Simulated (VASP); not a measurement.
Set up this calculation in VASP 6.6.1, as the native input.

| Quantity | Value |
| --- | --- |
| Task | relaxation of cell and atoms |
| Functional | revPBE |
| Dispersion | D3(BJ) |
| Potentials or basis | VASP PAW PBE potentials, release 64 (Ni, Ca_sv) |
| Cutoff | 600 eV |
| k mesh | 7 × 7 × 7 |
| Occupations | fermi-dirac, width 0.05 eV |
| Spin | collinear spin, ferromagnetic start |
| Starting moments | [1.0, 1.0, 1.0, 1.0, 0.0, 0.0] μB |
| Further INCAR settings | ALGO = Normal; EDIFF = 1e-06; IBRION = 2; EDIFFG = -0.005; NSW = 40; ISIF = 3 |

The structure of CaNi2 lies in POSCAR:

```
CaNi2
1.0
    0.0000000000      3.5626648874      3.5626648874
    3.5626648874      0.0000000000      3.5626648874
    3.5626648874      3.5626648874      0.0000000000
Ni Ca
4 2
Direct
    0.1250000000      0.1250000000      0.6250000000
    0.1250000000      0.6250000000      0.1250000000
    0.6250000000      0.1250000000      0.1250000000
    0.1250000000      0.1250000000      0.1250000000
    0.7500000000      0.7500000000      0.7500000000
    0.5000000000      0.5000000000      0.5000000000
```

The cell is a database's computed one.

The input as run:

INCAR

```
PREC = Accurate ; ENCUT = 600
EDIFF = 1E-6 ; ISMEAR = -1
SIGMA = 0.05 ; LREAL = F
LASPH = T ; NELM = 120
ALGO = Normal ; ISIF = 3
LWAVE = F ; LCHARG = F
ISPIN = 2 ; MAGMOM = 1 1 1 1 0 0
LORBIT = 11 ; LMAXMIX = 4
GGA = RE ; IVDW = 12
IBRION = 2 ; NSW = 40
EDIFFG = -0.005
```

KPOINTS

```
Automatic mesh
0
Gamma
  7 7 7
```

Potentials or basis: VASP PAW PBE potentials, release 64 (Ni, Ca_sv).

Command:

```console
$ cat potpaw_PBE.64/Ni/POTCAR potpaw_PBE.64/Ca_sv/POTCAR > POTCAR
$ mpirun -np 1 vasp_std > vasp.out
```

It gave:

The relaxed volume is 14.62 Å³/atom, the relaxed cell is a = 4.987 Å, b = 4.987 Å, c = 4.987 Å, α = 60.00°, β = 60.00°, γ = 60.00° and the space group after relaxing (to 0.05 Å) is Fd-3m (No. 227). The energy gained by relaxing is 4.2 meV/atom. The ionic steps are 3 and the pressure after relaxing is 0.0 GPa. The band gap on the k mesh is none (metal or under the smearing width), the net moment is 0.00 μB per cell and the valence electrons inside the program's atomic spheres are Ni 9.29; Ca 8.31. The dispersion energy per atom is -0.823 eV.

Caveat: the PAW data sets were made with another functional, which shifts forces and pressure a little; pairwise dispersion overbinds metals, which lowers pressure and volume.

Run time: 6.7 min on 1 thread of AMD EPYC 9R45 (Zen 5) (shared host), peak memory 0.34 GiB.
